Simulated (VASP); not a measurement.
# AlP (F-43m) in VASP: settings compared, part 2 of 2

VASP 6.6.1.

## Step 4: Single point, PBEsol (grid = ENCUT=500 dk=0.45 cell=2x2x2 ISMEAR=0 SIGMA=0.05 LREAL=Auto EDIFF=1e-06)

Contents of INCAR:

```
PREC = Accurate
ENCUT = 500
EDIFF = 1E-6
ISMEAR = 0
SIGMA = 0.05
LREAL = Auto
LASPH = True
NELM = 120
ALGO = Fast
ISIF = 2
LWAVE = False
LCHARG = False
GGA = PS
NBANDS = 40
```

Contents of KPOINTS:

```
Automatic mesh
0
Gamma
  3 3 3
```

Contents of POSCAR:

```
AlP
1.0
    0.0000000000      5.4510000000      5.4510000000
    5.4510000000      0.0000000000      5.4510000000
    5.4510000000      5.4510000000      0.0000000000
Al P
8 8
Direct
    0.3750000000      0.3750000000      0.3750000000
    0.0000000000      0.0000000000      0.0000000000
    0.0000000000      0.0000000000      0.5000000000
    0.0000000000      0.5000000000      0.0000000000
    0.5000000000      0.0000000000      0.0000000000
    0.5000000000      0.0000000000      0.5000000000
    0.5000000000      0.5000000000      0.0000000000
    0.5000000000      0.5000000000      0.5000000000
    0.3750000000      0.3750000000      0.8750000000
    0.3750000000      0.8750000000      0.3750000000
    0.3750000000      0.8750000000      0.8750000000
    0.8750000000      0.3750000000      0.3750000000
    0.8750000000      0.3750000000      0.8750000000
    0.8750000000      0.8750000000      0.3750000000
    0.8750000000      0.8750000000      0.8750000000
    0.0000000000      0.5000000000      0.5000000000
```

Potentials or basis: VASP PAW PBE potentials, release 64 (Al, P).

Started as:

```
cat potpaw_PBE.64/Al/POTCAR potpaw_PBE.64/P/POTCAR > POTCAR
mpirun -np 1 vasp_std > vasp.out
```

OUTCAR:

```text
PREC = Accurate
   ENCUT = 500
   EDIFF = 1E-6
   ISMEAR = 0
   LREAL = Auto
   LASPH = True
   NELM = 120
   ISIF = 2
   GGA = PS

 Found      6 irreducible k-points:

 Following reciprocal coordinates:
            Coordinates               Weight
  0.000000  0.000000  0.000000      1.000000
  0.333333  0.000000  0.000000      2.000000
  0.000000  0.333333  0.000000      6.000000
  0.333333  0.333333  0.000000      6.000000
 -0.333333  0.333333  0.000000      6.000000
  0.000000 -0.333333  0.333333      6.000000
   k-points           NKPTS =      6   k-points in BZ     NKDIM =      6   number of bands    NBANDS=     40
   number of dos      NEDOS =    301   number of ions     NIONS =     16
   total plane-waves  NPLWV = 175616
   dimension x,y,z NGX =    56 NGY =   56 NGZ =   56
   dimension x,y,z NGXF=   112 NGYF=  112 NGZF=  112
   ions per type =               8   8
   NGX,Y,Z   is equivalent  to a cutoff of  12.08, 12.08, 12.08 a.u.
   NGXF,Y,Z  is equivalent  to a cutoff of  24.15, 24.15, 24.15 a.u.
 SYSTEM =  unknown system
   PREC   = accura    normal or accurate (medium, high low for compatibility)
   ISTART =      0    job   : 0-new  1-cont  2-samecut
[... 64 lines left out ...]
 k-point     1 :       0.0000    0.0000    0.0000
  band No.  band energies     occupation
      1      -7.7389      2.00000
      2      -6.0285      2.00000
      3      -5.5865      2.00000
      4      -5.5865      2.00000
      5      -4.9949      2.00000
      6      -4.6820      2.00000
[... 247 lines left out ...]
     39       8.5403      0.00000
     40       8.6740      0.00000

------------------------ aborting loop because EDIFF is reached ----------------------------------------

  FORCE on cell =-STRESS in cart. coord.  units (eV):
  Direction    XX          YY          ZZ          XY          YZ          ZX
  --------------------------------------------------------------------------------------
  -------------------------------------------------------------------------------------
  Total        5.0138522      5.0138522      5.0138522      0.8693661     -0.8693661      0.8693661
  in kB       24.7983949     24.7983949     24.7983949      4.2998642     -4.2998642      4.2998642
  external PRESSURE =      24.7983949 kB  Pullay stress =       0.0000000 kB

 VOLUME and BASIS-vectors are now :
 -----------------------------------------------------------------------------
  energy-cutoff  :      500.00
  volume of cell :      323.94
      direct lattice vectors                 reciprocal lattice vectors
     0.000000000  5.451000000  5.451000000    -0.091726289  0.091726289  0.091726289
     5.451000000  0.000000000  5.451000000     0.091726289 -0.091726289  0.091726289
     5.451000000  5.451000000  0.000000000     0.091726289  0.091726289 -0.091726289

 POSITION                                       TOTAL-FORCE (eV/Angst)
 -----------------------------------------------------------------------------------
      4.08825      4.08825      4.08825         0.736519     -0.736519     -0.736519
      0.00000      0.00000      0.00000        -0.453970      0.092640      0.092640
      2.72550      2.72550      0.00000        -0.092640      0.453970      0.092640
      2.72550      0.00000      2.72550        -0.092640      0.092640      0.453970
      0.00000      2.72550      2.72550         0.078074     -0.078074     -0.078074
      2.72550      5.45100      2.72550        -0.627160      0.627160     -0.949008
[... 8 lines left out ...]
      9.53925      9.53925      9.53925         0.031329     -0.031329     -0.031329
      5.45100      2.72550      2.72550        -0.000223      0.000223      0.000223
 -----------------------------------------------------------------------------------
    total drift:                                0.000005     -0.000003     -0.000003

  FREE ENERGIE OF THE ION-ELECTRON SYSTEM (eV)
  ---------------------------------------------------
  free  energy   TOTEN  =       -83.0165169172 eV

  energy  without entropy=      -83.0131842639  energy(sigma->0) =      -83.01485059
```

OSZICAR:

```text
N       E                     dE             d eps       ncg     rms          rms(c)
DAV:   1     0.196784744325E+03    0.19678E+03   -0.23748E+04   480   0.127E+03
DAV:   2    -0.667315744744E+02   -0.26352E+03   -0.25358E+03   616   0.184E+02
DAV:   3    -0.854747524815E+02   -0.18743E+02   -0.18326E+02   600   0.499E+01
DAV:   4    -0.859111768390E+02   -0.43642E+00   -0.43460E+00   584   0.886E+00
DAV:   5    -0.859241131667E+02   -0.12936E-01   -0.12929E-01   648   0.151E+00    0.127E+01
RMM:   6    -0.833512746615E+02    0.25728E+01   -0.44055E+00   506   0.556E+00    0.764E+00
RMM:   7    -0.830427072168E+02    0.30857E+00   -0.25096E+00   553   0.453E+00    0.364E+00
RMM:   8    -0.830159937764E+02    0.26713E-01   -0.21226E-01   574   0.187E+00    0.129E+00
RMM:   9    -0.830159659804E+02    0.27796E-04   -0.52611E-02   572   0.910E-01    0.264E-01
RMM:  10    -0.830161803839E+02   -0.21440E-03   -0.10986E-02   581   0.431E-01    0.146E-01
RMM:  11    -0.830164644908E+02   -0.28411E-03   -0.28022E-03   596   0.228E-01    0.728E-02
RMM:  12    -0.830165025349E+02   -0.38044E-04   -0.72773E-04   605   0.109E-01    0.419E-02
RMM:  13    -0.830165151144E+02   -0.12579E-04   -0.11943E-04   622   0.474E-02    0.123E-02
RMM:  14    -0.830165159519E+02   -0.83754E-06   -0.38619E-05   584   0.253E-02    0.145E-02
RMM:  15    -0.830165169008E+02   -0.94885E-06   -0.10402E-05   531   0.132E-02    0.578E-03
RMM:  16    -0.830165169172E+02   -0.16419E-07   -0.20043E-06   389   0.576E-03
   1 F= -.83016517E+02 E0= -.83014851E+02  d E =-.333265E-02
```

stdout:

```text
POSCAR found type information on POSCAR AlP
 POSCAR found :  2 types and      16 ions
 scaLAPACK will be used
 -----------------------------------------------------------------------------
|                                                                             |
|                                                                             |
|     You enforced a specific xc type in the INCAR file but a different       |
|     I HOPE YOU KNOW WHAT YOU ARE DOING!                                     |
|                                                                             |
 -----------------------------------------------------------------------------

 LDA part: xc-table for (Slater+PW92), standard interpolation
 POSCAR, INCAR and KPOINTS ok, starting setup
 FFT: planning ... GRIDC
 FFT: planning ... GRID_SOFT
 FFT: planning ... GRID
 WAVECAR not read
 entering main loop
```

The run converged, but some of its settings lie outside the range that counts as converged, so its numbers aren't taken as properties of the crystal.

Results:

```
Free energy            : -83.0165 eV
Pressure               : 2.5 GPa
Largest force          : 1.299 eV/Å
Band gap on the k mesh : none (metal or under the smearing width)
```

Caveat: the PAW data sets were made with another functional, which shifts forces and pressure a little.

## Step 5: Single point, PBEsol (grid = ENCUT=600 dk=0.45 cell=2x2x2 ISMEAR=0 SIGMA=0.05 LREAL=Auto EDIFF=1e-06)

Edit INCAR of step 4 so:

```diff
@@ -1,3 +1,3 @@
 PREC = Accurate
-ENCUT = 500
+ENCUT = 600
 EDIFF = 1E-6
```

KPOINTS is that of step 4.

POSCAR is that of step 4.

Started as:

```
cat potpaw_PBE.64/Al/POTCAR potpaw_PBE.64/P/POTCAR > POTCAR
mpirun -np 1 vasp_std > vasp.out
```

These settings aren't checked as converged: the numbers below hold their error.

What came out:

| Property | Result |
| --- | --- |
| Free energy | -83.0181 eV |
| Pressure | 2.5 GPa |
| Largest force | 1.299 eV/Å |
| Band gap on the k mesh | none (metal or under the smearing width) |

Caveat: the PAW data sets were made with another functional, which shifts forces and pressure a little.

## Step 6: Atomic charges, PBE

Contents of INCAR:

```
  ALGO = Normal
  EDIFF = 1E-6
  ENCUT = 520
  GGA = PE
  ISIF = 2
  ISMEAR = 0
  LASPH = True
  LCHARG = False
  LORBIT = 11
  LREAL = False
  LWAVE = False
  NELM = 80
  PREC = Accurate
  SIGMA = 0.02
```

Contents of KPOINTS:

```
k-points
0
Gamma
  8 8 8
```

Contents of POSCAR:

```
AlP
1.0
    0.0000000000      2.7255000000      2.7255000000
    2.7255000000      0.0000000000      2.7255000000
    2.7255000000      2.7255000000      0.0000000000
P Al
1 1
Direct
    0.7500000000      0.7500000000      0.7500000000
    0.0000000000      0.0000000000      0.0000000000
```

Potentials or basis: VASP PAW PBE potentials, release 64 (P, Al).

Started as:

```
cat potpaw_PBE.64/P/POTCAR potpaw_PBE.64/Al/POTCAR > POTCAR
mpirun -np 1 vasp_std > vasp.out
```

The run converged. Its results:

```
Free energy                                           : -10.3668 eV
Pressure                                              : 2.6 GPa
Band gap on the k mesh                                : 1.57 eV, indirect (least direct gap 3.35 eV)
Valence electrons inside the program's atomic spheres : P 2.61; Al 0.78
```

Levels at points of the mesh, in eV from the valence-band top:
```
           k point  band 1  band 2  band 3  band 4  band 5  band 6  band 7  band 8
(0.00, 0.00, 0.00)  -11.53    0.00    0.00    0.00    3.35    4.57    4.57    4.57
(0.50, 0.00, 0.00)   -9.84   -5.55   -0.77   -0.77    2.83    4.82    4.82    8.29
(0.50, 0.50, 0.00)   -9.17   -5.32   -2.11   -2.11    1.57    2.47   11.12   11.12
```

## Step 7: Against experiment

Step 6. Measured gap of AlP: 2.505 eV (indirect; 4.2 K; a printed reference work, data compilation). This calculation gives 1.57 eV (-0.94 eV). The value is that of PBE on a finite k mesh, which can miss the band edges, without temperature or zero-point motion. Semilocal functionals fall short of measured gaps as a rule.
